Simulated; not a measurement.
**Calculated quadrupolar parameters for HfMo2O8**

The cell is a Materials Project structure (computed, not necessarily an observed phase), atoms as given.

Space group C2/c (No. 15); a = 11.4754, b = 8.0901, c = 7.5590 Å, β = 122.31°.

| site | Wyckoff | site symmetry | x | y | z |
| --- | --- | --- | --- | --- | --- |
| Hf | 4e | 2 | 0.5000 | 0.4795 | 0.7500 |
| Mo | 8f | 1 | 0.7154 | 0.7777 | 0.7582 |
| O7 | 8f | 1 | 0.6461 | 0.6986 | 0.2878 |
| O8 | 8f | 1 | 0.6548 | 0.6588 | 0.9377 |
| O10 | 8f | 1 | 0.6253 | 0.0414 | 0.1654 |
| O11 | 8f | 1 | 0.5921 | 0.3881 | 0.0777 |

One atom of each set is listed; the run and its k-mesh use a cell of 22 atoms with edges of 7.02, 7.02, 7.56 Å.

Computed with an electronic-structure code: DFT, r2SCAN, plane waves and PAW, scalar-relativistic, 500 eV cutoff, Γ-centred 4×4×3 k-points, Fermi–Dirac smearing 0.02 eV.

Conventions: |V_zz| ≥ |V_yy| ≥ |V_xx|, η = (V_xx − V_yy)/V_zz, C_Q = eQV_zz/h. ν_Q = 3|C_Q|/[2I(2I − 1)].

¹⁷⁹Hf: I = 9/2, Q = 3793 mb; ⁹⁵Mo: I = 5/2, Q = -22.00 mb; ¹⁷O: I = 5/2, Q = -25.58 mb. Nuclear quadrupole moments: year-2017 set (Pyykkö).

```csv
site,atoms,first shell,C_Q (MHz),η,ν_Q (MHz)
Hf,2,8 O at 2.11–2.33 Å,1022,0.44,42.6
Mo,4,5 O at 1.71–2.06 Å,7.30,0.68,1.10
O7,4,"1 Mo at 1.81 Å, 1 Hf at 2.11 Å, angle 140°",2.82,0.30,0.423
O8,4,"2 Mo at 2.03–2.06 Å, 1 Hf at 2.14 Å",2.49,0.71,0.373
O10,4,1 Mo at 1.71 Å,1.03,0.97,0.155
O11,4,"1 Mo at 1.90 Å, 2 Hf at 2.24–2.33 Å",-3.02,0.92,0.453
```

At O8 V_zz stands upright on the plane through its three neighbours (within 9°).

At this cell the r2SCAN pressure is -9 GPa, so with r2SCAN the cell would shrink if it were relaxed. The entry's cell may itself be off. The largest force is 1.7 eV/Å, so the atoms aren't at the calculated equilibrium and relaxing them would move these values. Without spin–orbit coupling the gradients at and beside Hf can be off by some per cent, at some sites by more. Where η is near 1 the sign of V_zz means little.

The run behind this (22 atoms in its input) needed 2.1 min (wall time) on one thread of Arm Neoverse V2. Launch command: `dft run input.yaml --threads 1 --pin off --max-ram 2560MiB --backend cpu --events-out ev --progress --plain --runs-dir out`. The host was shared with other jobs. The program was a development build.
